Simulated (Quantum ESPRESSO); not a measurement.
ScF3: zone-centre phonons under several settings

```xyz
4
Lattice="4.0125 0.0000 0.0000 0.0000 4.0125 0.0000 0.0000 0.0000 4.0125" Properties=species:S:1:pos:R:3 pbc="T T T"
Sc    0.0000    0.0000    0.0000
F     0.0000    0.0000    2.0062
F     0.0000    2.0062    0.0000
F     2.0062    0.0000    0.0000
```

All runs used Quantum ESPRESSO 7.5; k mesh 4 × 4 × 4, shifted; no spin polarisation; occupations smeared at first, fixed for the response.

| level | potentials | geometry | cutoff (eV) | volume (Å³/atom) | lowest optical mode without the field (cm⁻¹) | highest optical mode without the field (cm⁻¹) |
| --- | --- | --- | --- | --- | --- | --- |
| LDA | GBRV 1.5 LDA | relaxed cell | 612 | 15.67 | 126 | 492 |
| PBEsol | GBRV 1.5 PBEsol | relaxed cell | 612 | 16.22 | 133 | 450 |
| RPBE | PseudoDojo 0.4.1 SR PBE standard | relaxed cell | 1143 | 17.20 | 139 | 388 |
| RPBE | PseudoDojo 0.4.1 SR PBE standard | given cell, atoms relaxed | 1143 | 16.15 | 116 | 480 |
| WC | PseudoDojo 0.4.1 SR PBE standard | relaxed cell | 1143 | 16.26 | 132 | 448 |
| LDA | PseudoDojo 0.4.1 SR LDA standard | relaxed cell | 1143 | 15.64 | 125 | 491 |
| LDA | PseudoDojo 0.4.1 SR LDA standard | given cell, atoms relaxed | 1143 | 16.15 | ? | ? |
| PBE | PseudoDojo 0.4.1 SR PBE standard | relaxed cell | 1143 | 16.72 | 134 | 425 |

What stands in the row left open?

Lowest optical mode without the field 138 cm⁻¹; highest optical mode without the field 442 cm⁻¹.

Caveats: the potentials were made for another functional, which shifts forces and pressure (some runs); the cell is more than 3 GPa from zero pressure, which shifts response properties (some runs).

For the row left open. Caveat: the cell is more than 3 GPa from zero pressure, which shifts response properties.

Wall time of the runs: PBEsol phonon run, 2.7 min; LDA phonon run (3 runs), 2.7 to 4.1 min each; PBE phonon run, 4.3 min; WC phonon run, 4.3 min; RPBE phonon run (2 runs), 4 to 4.8 min each. They ran on one thread of Arm Neoverse V2. Each time covers all that its run computed. The hosts were shared, so the times are rough.
